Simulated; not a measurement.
Crystal: MgNi3C.

```
Ni Mg C
1.0
     3.80890    0.00000    0.00000
     0.00000    3.80890    0.00000
     0.00000    0.00000    3.80890
Ni Mg C
3 1 1
Direct
  0.50000 0.50000 0.00000
  0.50000 0.00000 0.50000
  0.00000 0.50000 0.50000
  0.00000 0.00000 0.00000
  0.50000 0.50000 0.50000
```

- Program: an electronic-structure code
- Task: relaxation of cell and atoms
- Functional: PBEsol
- Dispersion: D3(BJ)
- Potentials or basis: built-in PAW
- Cutoff: 420 eV (not typed: the program's choice for these potentials)
- k mesh: 7 × 7 × 7
- Occupations: fermi-dirac, width 0.05 eV
- Spin: collinear spin, ferromagnetic start
- Starting moments: [1.0, 1.0, 1.0, 0.0, 0.0] μB

At the start: volume 11.05 Å³/atom.

**Question.** How do energy, volume and symmetry change on relaxing?

**Answer.** It ends after 7 steps and the volume is 10.45 Å³/atom (-5.5 %); space group Pm-3m (No. 221, to 0.05 Å); moment 0.00 μB per cell.

Step by step:
| step | energy change (eV) | largest force (eV/Å) | volume (Å³) |
| --- | --- | --- | --- |
| 1 | 0.0000 | 0.0000 | 55.26 |
| 2 | -0.0784 | 0.0000 | 53.67 |
| 3 | -0.1031 | 0.0000 | 52.10 |
| 4 | -0.1032 | 0.0000 | 52.26 |
| 5 | -0.1007 | 0.0000 | 52.26 |
| 6 | -0.1007 | 0.0000 | 52.24 |
| 7 | -0.1007 | 0.0000 | 52.24 |

Final structure:
```
Ni Mg C
1.0
     3.73834    0.00000    0.00000
     0.00000    3.73834    0.00000
     0.00000    0.00000    3.73834
Ni Mg C
3 1 1
Direct
  0.50000 0.50000 0.00000
  0.50000 0.00000 0.50000
  0.00000 0.50000 0.50000
  0.00000 0.00000 0.00000
  0.50000 0.50000 0.50000
```

Caveat: the plane-wave basis is chosen anew once the cell has moved, so the energies of steps on either side of that aren't comparable; the PAW data sets come from PBE, with cores solved anew for the run's functional, which leaves a small shift of forces and pressure; the starting moments weren't kept.

Run time: the PBEsol+D3(BJ) cell relaxation behind this (5 atoms in its input) took 15 s of wall time on 2 threads of Intel Xeon 6975P-C (Granite Rapids), with a peak memory of 0.45 GiB. Command: `dft run input.yaml --threads 2 --pin off --max-ram 5632MiB --backend cpu --events-out ev --progress --plain --runs-dir out`. The host was shared, so the time is rough. The program was a development build.
